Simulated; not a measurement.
A plane-wave DFT run (scalar-relativistic PAW potentials unless the input names others): input and command.

```yaml
crystal:
  lattice:
    - [3.1088180371, 0.0, 0.0]
    - [0.0, 3.1088180371, 0.0]
    - [1.5544090186, 1.5544090186, 2.1982663155]
  atoms:
    - { symbol: Ta, position: [0.5, 0.5, 0.0] }
    - { symbol: "N", position: [0.0, 0.0, 0.0] }
basis:
  ecutwfc: 500
kpoints:
  mp_grid: { grid: [11, 11, 16] }
hamiltonian:
  xc: r2scan
scf:
  occupations: { method: fixed }
  max_iter: 80
output:
  forces: true
  eigenvalues: true
  stress: true
```

```bash
dft run input.yaml --threads 1 --pin off --max-ram 2560MiB --backend cpu --events-out ev --progress --plain --runs-dir out
```

Abridged log:
```
Warning: crystal.symmetry: narrowed to the stabiliser of the k-point mesh — unitary ops 48 → 4; excluded 44 operations that carry a point of the 11×11×16 mesh (shift [0, 0, 0]) off the mesh (the run samples exactly the mesh kpoints.mp_grid names, as under crystal.symmetry.detect: false, and its converged state has the mesh's symmetry, not the crystal's; ε∞, the Born charges and the force constants of a linear response (`dielectric:` by the response, `phonons.method: dfpt`) are averaged over those of the crystal's operations that the state keeps within a tolerance, where `mesh_tensors`, `unaver ...
Pseudopotentials: kind: paw
Pseudopotential: Ta, paw, valence charge 13, recommended cutoff 500 eV (meta_gga)
Pseudopotential: N, paw, valence charge 5, recommended cutoff 500 eV (meta_gga)
Functional definition: r2SCAN
Crystal: 2 atoms, lattice volume = 21.246 Å³
Basis set: ecut = 500 eV, 537 PW (Γ), exchange–correlation on 96×96×96 points (64 copies of the dense FFT grid, shifted against one another)
Bands: 13, of which v1, the nominal top of the filled ones, is band 9 counted from 1 (8 counted from 0)
Symmetry: 4 space group operations
k-points: 534 of 1936
Initial density: superposition of atomic densities (neutral atoms: chi_scale 0, normalization atom), corrected by the library's trained network
Initial wavefunctions: pseudopotential atomic-orbital guess
Functional: x = r2scan, c = r2scan; τ floored in thin density (d = 2e-4 eV/Å³)
SCF iter   1: F=—  HF=-10330.590053 eV  |F-HF|=—  |Δ(HF+E_count)|=         —  Δρ=7.65e-3  dr2=4.64e-3  dr2_τ=1.36e-1  ethr=1.77e-3  ⟨swp⟩=4.0  Hψ=34137  notcnv=0  defer=790
SCF iter   2: F=—  HF=-10330.663967 eV  |F-HF|=—  |Δ(HF+E_count)|=   7.39e-2  Δρ=5.29e-3  dr2=2.65e-3  dr2_τ=2.13e-4  ethr=2.58e-5  ⟨swp⟩=2.4  Hψ=16815  notcnv=0  defer=1037
SCF iter   3: F=—  HF=-10330.667404 eV  |F-HF|=—  |Δ(HF+E_count)|=   3.44e-3  Δρ=5.95e-3  dr2=8.69e-3  dr2_τ=7.57e-4  ethr=1.47e-5  ⟨swp⟩=3.5  Hψ=14701  notcnv=0  defer=1058  recentre
SCF iter   4: F=—  HF=-10330.665523 eV  |F-HF|=—  |Δ(HF+E_count)|=   1.88e-3  Δρ=1.15e-3  dr2=1.26e-4  dr2_τ=3.71e-5  ethr=1.47e-5  ⟨swp⟩=2.2  Hψ=10783  notcnv=0  defer=1058
SCF iter   5: F=—  HF=-10330.665611 eV  |F-HF|=—  |Δ(HF+E_count)|=   8.84e-5  Δρ=6.30e-4  dr2=8.88e-5  dr2_τ=5.17e-6  ethr=7.00e-7  ⟨swp⟩=2.0  Hψ=9115  notcnv=0  defer=712
SCF iter   6: F=—  HF=-10330.665609 eV  |F-HF|=—  |Δ(HF+E_count)|=   2.13e-6  Δρ=2.91e-4  dr2=2.08e-5  dr2_τ=7.12e-7  ethr=4.93e-7  ⟨swp⟩=2.1  Hψ=9009  notcnv=0  defer=2
SCF iter   7: F=—  HF=-10330.665607 eV  |F-HF|=—  |Δ(HF+E_count)|=   2.16e-6  Δρ=5.08e-5  dr2=6.24e-7  dr2_τ=1.67e-8  ethr=1.16e-7  ⟨swp⟩=2.0  Hψ=9030  notcnv=0  defer=2
SCF iter   8: F=-10330.665607 eV  HF=-10330.665607 eV  |F-HF|=5.61e-9  |Δ(HF+E_count)|=   3.53e-8  Δρ=8.04e-6  dr2=1.43e-8  dr2_τ=4.51e-10  ethr=5.56e-10  ⟨swp⟩=5.2  Hψ=37015  notcnv=0
SCF 1 converged in 8 iterations: F = -10330.665607 eV  dr2 = 1.43e-8
SCF converged after 8 iterations
Free energy (F): -10330.665607 eV
Harris-Foulkes:  -10330.665607 eV  (|F-HF|=5.61e-9)
Internal energy: -10330.665607 eV  (E = F + TS)
E sigma→0 (E₀):  -10330.665607 eV
Fermi energy:    23.516873 eV
--- Forces (eV/Å), atoms counted from 1 ---
  atom   1  Ta     0.00000000     0.00000000     0.00000000
  atom   2  N      0.00000000     0.00000000     0.00000000
--- Stress (GPa, compression-positive) ---
        3.655642       0.085589       0.347913
        0.085589       3.655642       0.347913
        0.347914       0.347914       3.855300
  P = ⅓ Tr σ = 3.7222 GPa (37.222 kbar)
```

**Question.** Find the fault.

**Answer.** The fault is fixed occupations on a metal: they fill the same number of bands at every k-point, while the true filling differs from point to point (scf.occupations: {"method": "gaussian", "width": 0.1} → {"method": "fixed"}, the first being the value of the sound run). Setting it back cures it. The run converged all the same, with an energy at zero smearing 194 meV/atom above the reference's, pressure 3.72 GPa, largest force 0.000 eV/Å, no gap on the mesh, so convergence alone doesn't show that an input is right. A reference run from the same start on usual settings converged with pressure -0.06 GPa, largest force 0.000 eV/Å, no gap on the mesh.

The run took 7.1 s on 1 thread of AMD EPYC 9R45 96-Core Processor (Zen 5), on a shared host, peak memory 0.56 GiB.